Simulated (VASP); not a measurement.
# Si (I4/mmm) in VASP: further runs

Runs on Si. Level: PBE+D3(BJ). Tasks: single point.

All numbers are computed with VASP 6.6.1; they aren't measurements. Logs are shortened: lines on timing, memory, paths and dates and some standing lists are left out, and cuts for length are marked.

**1. The cell of the first run**

It takes space group I4/mmm (No. 139, tetragonal). The conventional cell has a = 2.618 Å, b = 2.618 Å, c = 4.072 Å, α = 90.00°, β = 90.00°, γ = 90.00°. Si (site symmetry 4/mmm) has 12 Si at 2.62 to 2.75 Å within 3.5 Å.

**2. Single point, PBE+D3(BJ)**

Contents of INCAR:

```
SYSTEM = Si
ALGO = Normal
EDIFF = 1E-7
ENCUT = 520
GGA = PE
ISIF = 2
ISMEAR = 0
IVDW = 12
LASPH = .TRUE.
LCHARG = .FALSE.
LREAL = .FALSE.
LWAVE = .FALSE.
NBANDS = 8
NELM = 100
PREC = Accurate
SIGMA = 0.15
```

Contents of KPOINTS:

```
k-points
0
G
  24 24 24
  0 0 0
```

Contents of POSCAR:

```
Si
1.0
    0.0000000000      1.8510775441      2.0361852985
    1.8510775441      0.0000000000      2.0361852985
    1.8510775441      1.8510775441      0.0000000000
Si
1
Direct
    0.0000000000      0.0000000000      0.0000000000
```

Potentials or basis: VASP PAW PBE potentials, release 64 (Si).

The run is started by

```bash
$ cat potpaw_PBE.64/Si/POTCAR > POTCAR
$ mpirun -np 1 vasp_std > vasp.out
```

OUTCAR:

```text
SYSTEM = Si
   EDIFF = 1E-7
   ENCUT = 520
   GGA = PE
   ISIF = 2
   ISMEAR = 0
   IVDW = 12
   LASPH = .TRUE.
   LREAL = .FALSE.
   NELM = 100
   PREC = Accurate
 IVDW          = 12

 ion  position               nearest neighbor table
   1  0.000  0.000  0.000-

  LATTYP: Found a body centered tetragonal cell.
 ALAT       =     2.6178189679
 C/A-ratio  =     1.5556349186

  Lattice vectors:

 A1 = (  -1.8510775441,   0.0000000000,   2.0361852985)
 A2 = (   1.8510775441,   0.0000000000,   2.0361852985)
 A3 = (   0.0000000000,   1.8510775441,  -2.0361852985)

Analysis of symmetry for initial positions (statically):
=====================================================================
 Subroutine PRICEL returns:
 Original cell was already a primitive cell.

 Routine SETGRP: Setting up the symmetry group for a
 body centered tetragonal supercell.

 Subroutine GETGRP returns: Found 16 space group operations
 (whereof 16 operations were pure point group operations)
 out of a pool of 16 trial point group operations.

The static configuration has the point symmetry D_4h.

Analysis of symmetry for dynamics (positions and initial velocities):
=====================================================================
 Subroutine PRICEL returns:
 Original cell was already a primitive cell.

 Routine SETGRP: Setting up the symmetry group for a
 body centered tetragonal supercell.

 Subroutine GETGRP returns: Found 16 space group operations
 (whereof 16 operations were pure point group operations)
 out of a pool of 16 trial point group operations.

The dynamic configuration has the point symmetry D_4h.

 Subroutine INISYM returns: Found 16 space group operations
 (whereof 16 operations are pure point group operations),
 and found     1 'primitive' translations

----------------------------------------------------------------------------------------

                                     Primitive cell

  volume of cell :      13.9539

  direct lattice vectors                    reciprocal lattice vectors
     0.000000000  1.851077544  2.036185298    -0.270112941  0.270112941  0.245557219
     1.851077544  0.000000000  2.036185298     0.270112941 -0.270112941  0.245557219
     1.851077544  1.851077544  0.000000000     0.270112941  0.270112941 -0.245557219

  length of vectors
     2.751824603  2.751824603  2.617818968     0.454114908  0.454114908  0.454114908

  position of ions in fractional coordinates (direct lattice)
     0.000000000  0.000000000  0.000000000

  ion indices of the primitive-cell ions
   primitive index   ion index
                 1           1

----------------------------------------------------------------------------------------

 KPOINTS: k-points

Automatic generation of k-mesh.
 Grid dimensions read from file:
 generate k-points for:   24   24   24

 Generating k-lattice:

  Cartesian coordinates                     Fractional coordinates (reciprocal lattice)
    -0.011254706  0.011254706  0.010231551     0.041666667  0.000000000  0.000000000
     0.011254706 -0.011254706  0.010231551     0.000000000  0.041666667  0.000000000
     0.011254706  0.011254706 -0.010231551     0.000000000  0.000000000  0.041666667

  Length of vectors
     0.018921455  0.018921455  0.018921455

  Shift w.r.t. Gamma in fractional coordinates (k-lattice)
     0.000000000  0.000000000  0.000000000

 Subroutine IBZKPT returns following result:
 ===========================================

 Found   1063 irreducible k-points:

 Following reciprocal coordinates:
            Coordinates               Weight
  0.000000  0.000000  0.000000      1.000000
  0.041667 -0.000000  0.000000      8.000000
  0.083333 -0.000000  0.000000      8.000000
  0.125000  0.000000  0.000000      8.000000
  0.166667  0.000000  0.000000      8.000000
  0.208333  0.000000  0.000000      8.000000
[... 16 lines left out ...]
  0.416667  0.041667  0.000000      8.000000
  0.458333  0.041667  0.000000      8.000000
 [... further k-points ...]
   k-points           NKPTS =   1063   k-points in BZ     NKDIM =   1063   number of bands    NBANDS=      8
   number of dos      NEDOS =    301   number of ions     NIONS =      1
   total plane-waves  NPLWV =   8000
   dimension x,y,z NGX =    20 NGY =   20 NGZ =   20
   dimension x,y,z NGXF=    40 NGYF=   40 NGZF=   40
   ions per type =               1
   NGX,Y,Z   is equivalent  to a cutoff of  12.08, 12.08, 12.70 a.u.
   NGXF,Y,Z  is equivalent  to a cutoff of  24.17, 24.17, 25.40 a.u.
 SYSTEM =  Si
   PREC   = accura    normal or accurate (medium, high low for compatibility)
   ISTART =      0    job   : 0-new  1-cont  2-samecut
   ICHARG =      2    charge: 1-file 2-atom 10-const
   ISPIN  =      1    spin polarized calculation?
   LNONCOLLINEAR =      F non collinear calculations
   LSORBIT =      F    spin-orbit coupling
   LASPH  =      T    aspherical Exc in radial PAW
   ENCUT  =  520.0 eV  38.22 Ry    6.18 a.u.   5.12  5.12  4.87*2*pi/ulx,y,z
   NELM   =    100;   NELMIN=  2; NELMDL= -5     # of ELM steps
   EDIFF  = 0.1E-06   stopping-criterion for ELM
   LREAL  =      F    real-space projection
   EDIFFG = 0.1E-05   stopping-criterion for IOM
   NSW    =      0    number of steps for IOM
   IBRION =     -1    ionic relax: 0-MD 1-quasi-New 2-CG
   NFREE  =      0    steps in history (QN), initial steepest desc. (CG)
   ISIF   =      2    stress and relaxation
   ISYM   =      2    0-nonsym 1-usesym 2-fastsym
   POTIM  = 0.5000    time-step for ionic-motion
   TEBEG  =    0.0;   TEEND  =   0.0 temperature during run
   PSTRESS=    0.0 pullay stress
   NELECT =       4.0000    total number of electrons
   NUPDOWN=      -1.0000    fix difference up-down
   EMIN   =  10.00;   EMAX   =-10.00  energy-range for DOS
   EFERMI =   0.00;   METHOD = LEGACY
   ISMEAR =     0;   SIGMA  =   0.15  broadening in eV -4-tet -1-fermi 0-gaus
   EFERMI_NEDOS =   21; number of points for ismear=-14 and -15
   IALGO  =     38    algorithm
   IMIX   =      4    mixing-type and parameters
     AMIX     =   0.40;   BMIX     =  1.00
     AMIX_MAG =   1.60;   BMIX_MAG =  1.00
  volume/ion in A,a.u.               =      13.95        94.17
  Fermi-wavevector in a.u.,A,eV,Ry     =   1.079434  2.039834 15.853198  1.165177
  Thomas-Fermi vector in A             =   2.215399
   LORBIT       =      0    0 simple, 1 ext, 2 COOP (PROOUT), +10 PAW based schemes
   GGA     = PE    functional components
   LHFCALC =     F    Hartree Fock is set to
   AEXX    =    0.0000 exact exchange contribution
   IVDW    =    12    specifies the selected vdW correction
   LEPSILON=     F    determine dielectric tensor
   LRPA    =     F    only Hartree local field effects (RPA)
 non-spin polarized calculation
 Gauss-broadening in eV      SIGMA  =   0.15
  energy-cutoff  :      520.00
  volume of cell :       13.95
 maximum number of plane-waves:       388
   NGX = 11   NGY = 11   NGZ =  9

 number of electron       4.0000000 magnetization

 Free energy of the ion-electron system (eV)
  ---------------------------------------------------
  ext. energy  EPLUGINS =         0.00000000
  ---------------------------------------------------
  free energy    TOTEN  =        -4.88894027 eV

  energy without entropy =       -4.88479612  energy(sigma->0) =       -4.88686820

 E-fermi :  10.6606     XC(G=0): -11.3410

 val. band max:       10.6401236028   @ k =  -0.2500   0.4167   0.2917
 cond. band min:      10.6664324467   @ k =  -0.2083   0.0833   0.2083
 fundamental gap:      0.0263088439
 Fermi energy:        10.6605770735

 k-point     1 :       0.0000    0.0000    0.0000
  band No.  band energies     occupation
      1      -4.1378      2.00000
      2      21.9722      0.00000
      3      22.2184      0.00000
      4      22.2552      0.00000
      5      22.2552      0.00000
      6      23.2884      0.00000
      7      23.2884      0.00000
      8      27.1903      0.00000

 k-point     2 :       0.0417   -0.0000    0.0000
  band No.  band energies     occupation
      1      -4.0857      2.00000
      2      20.8218      0.00000
      3      21.6768      0.00000
      4      22.0064      0.00000
      5      23.0214      0.00000
      6      23.6155      0.00000
      7      23.7511      0.00000
      8      27.0016      0.00000

 k-point     3 :       0.0833   -0.0000    0.0000
  band No.  band energies     occupation
      1      -3.9297      2.00000
      2      19.1666      0.00000
      3      20.9828      0.00000
      4      21.5951      0.00000
      5      23.7271      0.00000
      6      24.1054      0.00000
      7      24.2562      0.00000
      8      26.6526      0.00000

 k-point     4 :       0.1250    0.0000    0.0000
  band No.  band energies     occupation
      1      -3.6698      2.00000
      2      17.3746      0.00000
      3      20.3677      0.00000
      4      21.2178      0.00000
      5      23.8890      0.00000
      6      24.3310      0.00000
      7      24.9905      0.00000
      8      26.6255      0.00000

 k-point     5 :       0.1667    0.0000    0.0000
  band No.  band energies     occupation
      1      -3.3066      2.00000
      2      15.5606      0.00000
      3      19.8328      0.00000
      4      20.9104      0.00000
      5      23.4973      0.00000
      6      24.4143      0.00000
      7      25.7044      0.00000
      8      27.2223      0.00000
[... 177 lines left out ...]
 k-point    22 :       0.3750    0.0417    0.0000
  band No.  band energies     occupation
      1      -0.2965      2.00000
      2       7.9182      2.00000
      3      18.1940      0.00000
      4      19.7563      0.00000
      5      20.6483      0.00000
      6      24.3036      0.00000
      7      24.9206      0.00000
      8      29.1969      0.00000

 k-point    23 :       0.4167    0.0417    0.0000
  band No.  band energies     occupation
      1       0.6270      2.00000
      2       6.4567      2.00000
      3      17.8400      0.00000
      4      19.9070      0.00000
      5      20.5545      0.00000
      6      24.2940      0.00000
      7      24.4156      0.00000
      8      28.5483      0.00000

 k-point    24 :       0.4583    0.0417    0.0000
  band No.  band energies     occupation
      1       1.6431      2.00000
      2       5.0863      2.00000
      3      17.5429      0.00000
      4      20.1264      0.00000
      5      20.5721      0.00000
      6      23.7569      0.00000
      7      24.5798      0.00000
      8      28.0006      0.00000

 [... further k-points ...]

------------------------ aborting loop because EDIFF is reached ----------------------------------------

 Edisp (eV)   -0.44481

 E8    (eV) :    -0.1818

  FORCE on cell =-STRESS in cart. coord.  units (eV):
  Direction    XX          YY          ZZ          XY          YZ          ZX
  --------------------------------------------------------------------------------------
  -------------------------------------------------------------------------------------
  Total      -0.18430    -0.18430    -0.09160     0.00000    -0.00000     0.00000
  in kB     -21.16153   -21.16153   -10.51781     0.00000    -0.00000     0.00000
  external pressure =      -17.61 kB  Pullay stress =        0.00 kB

 VOLUME and BASIS-vectors are now :
 -----------------------------------------------------------------------------
  energy-cutoff  :      520.00
  volume of cell :       13.95
      direct lattice vectors                 reciprocal lattice vectors
     0.000000000  1.851077544  2.036185298    -0.270112941  0.270112941  0.245557219
     1.851077544  0.000000000  2.036185298     0.270112941 -0.270112941  0.245557219
     1.851077544  1.851077544  0.000000000     0.270112941  0.270112941 -0.245557219

 POSITION                                       TOTAL-FORCE (eV/Angst)
 -----------------------------------------------------------------------------------
      0.00000      0.00000      0.00000         0.000000     -0.000000      0.000000
 -----------------------------------------------------------------------------------
    total drift:                                0.000000      0.000000     -0.000000

  FREE ENERGIE OF THE ION-ELECTRON SYSTEM (eV)
  ---------------------------------------------------
  free  energy   TOTEN  =        -5.3337500280 eV

  energy  without entropy=       -5.3296058784  energy(sigma->0) =       -5.33167795
```

It took 31 s on 1 thread of Intel Xeon 6975P-C (Granite Rapids), shared host; peak memory 0.21 GiB.

Results:

```
Free energy                : -5.3338 eV
Pressure                   : -1.8 GPa
Band gap on the k mesh     : zero (band 2 reaches 21.97 eV, above the bottom of band 3 at 6.65 eV)
Dispersion energy per atom : -0.445 eV
```

Levels at points of the mesh, in eV from the Fermi level:
| k point | band 1 | band 2 | band 3 | band 4 | band 5 | band 6 |
| --- | --- | --- | --- | --- | --- | --- |
| (0.00, 0.00, 0.00) | -14.80 | 11.31 | 11.56 | 11.59 | 11.59 | 12.63 |
| (0.50, 0.00, 0.00) | -7.68 | -7.18 | 7.45 | 9.47 | 10.17 | 12.16 |
| (0.50, 0.50, 0.00) | -6.35 | -6.03 | 4.59 | 4.59 | 5.08 | 8.49 |
| (0.50, 0.00, 0.50) | -5.06 | -3.74 | 2.29 | 3.24 | 4.09 | 6.33 |

Caveat: pairwise dispersion overbinds metals, which lowers pressure and volume.

**3. Single point, PBE+D3(BJ)**

Contents of INCAR:

```
SYSTEM = Si
PREC = Accurate
ENCUT = 520
EDIFF = 1E-7
ISMEAR = 0
SIGMA = 0.15
LREAL = .False.
LASPH = .True.
NELM = 100
ALGO = Normal
ISIF = 2
LWAVE = .False.
LCHARG = .True.
GGA = PE
IVDW = 12
LELF = .True.
LVHAR = .True.
NBANDS = 8
```

Contents of KPOINTS:

```
Automatic mesh
0
Gamma
  24 24 24
  0 0 0
```

Contents of POSCAR:

```
Si
1.0
    0.0000000000      2.2058927254      1.4338302715
    2.2058927254      0.0000000000      1.4338302715
    2.2058927254      2.2058927254      0.0000000000
Si
1
Direct
    0.0000000000      0.0000000000      0.0000000000
```

Potentials or basis: VASP PAW PBE potentials, release 64 (Si).

The run is started by

```bash
$ cat potpaw_PBE.64/Si/POTCAR > POTCAR
$ mpirun -np 1 vasp_std > vasp.out
```

It took 34 s on 1 thread of Intel Xeon 6975P-C (Granite Rapids), shared host; peak memory 0.21 GiB.

The run converged. Its results:

```yaml
Free_energy: -5.3551 eV
Pressure: -0.9 GPa
Band_gap_on_the_k_mesh: zero (band 2 reaches 21.96 eV, above the bottom of band 3 at 6.57 eV)
Dispersion_energy_per_atom: -0.444 eV
```

Stress tensor (GPa, compression positive):
```
 0.76  0.00  0.00
 0.00  0.76  0.00
 0.00  0.00 -4.29
```

Levels at points of the mesh, in eV from the Fermi level:
```tsv
k point	band 1	band 2	band 3	band 4	band 5
(0.00, 0.00, 0.00)	-14.66	11.43	11.58	11.58	12.61
(0.50, 0.00, 0.00)	-6.66	-6.64	5.31	7.06	7.70
(0.50, 0.50, 0.00)	-1.29	-1.29	0.55	1.23	1.78
(0.50, 0.00, 0.50)	-7.60	-7.03	6.93	9.03	9.91
```

Caveat: pairwise dispersion overbinds metals, which lowers pressure and volume.
